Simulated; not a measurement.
## LiFePO₄: do energies and stresses tell the same story?

All numbers below come from an electronic-structure code, DFT PBE, scalar-relativistic, plane waves, PAW.

Cutoff 420 eV; k points 8×8×6 on the computed 14-atom cell (Γ-centred); Gaussian smearing, width 0.10 eV; collinear spin from starting moments 0 0 3.71 3.71 0 0 0 0 0 0 0 0 0 0 μB.

Relaxed cell: Cmcm, a = 5.693 Å, b = 8.349 Å, c = 6.057 Å, α = 90.00°, β = 90.00°, γ = 90.00°, 14 atoms in the primitive cell. Whether it is the stable form of this composition wasn't checked.

Energies at zero smearing and pressures from the stress tensor, at volumes with shape and atoms relaxed:
```tsv
V (Å³/atom)	E − E(first) (meV/atom)	P (GPa)
9.048	0.00	19.29
9.356	-30.98	13.09
9.664	-51.00	7.90
9.973	-61.87	3.58
10.281	-65.14	0.00
10.590	-62.17	-2.91
10.898	-54.23	-5.17
```

**Question.** Check P = −dE/dV between neighbouring volumes, and get the bulk modulus from the pressures alone.

**Answer.** With 1 eV/Å³ = 160.2 GPa:
```tsv
middle V (Å³/atom)	−ΔE/ΔV (GPa)	mean P (GPa)
9.202	16.094	16.190
9.510	10.401	10.497
9.819	5.642	5.744
10.127	1.702	1.795
10.435	-1.543	-1.452
10.744	-4.128	-4.040
```

The two differ by 0.10 GPa at most. The mean of two end pressures misses the average over a step by about ΔV² P″/12, up to 0.09 GPa here; with that taken off 0.04 GPa remains, from the smearing term (the stress is the derivative of the free energy), the finite cutoff, the mesh or the relaxation's tolerance. Around V = 10.281 Å³/atom, the two neighbours give B = −V ΔP/ΔV = 10.281 × 6.49 / 0.617 = 108.2 GPa, against B0 = 107.2 GPa from the Birch–Murnaghan fit of the energies.

Moments started parallel, and an antiferromagnetic order may lie lower.

Only this magnetic start was tried.

Cost: 8 runs of about 100 core-minutes in all, on Arm Neoverse V2 (shared hosts).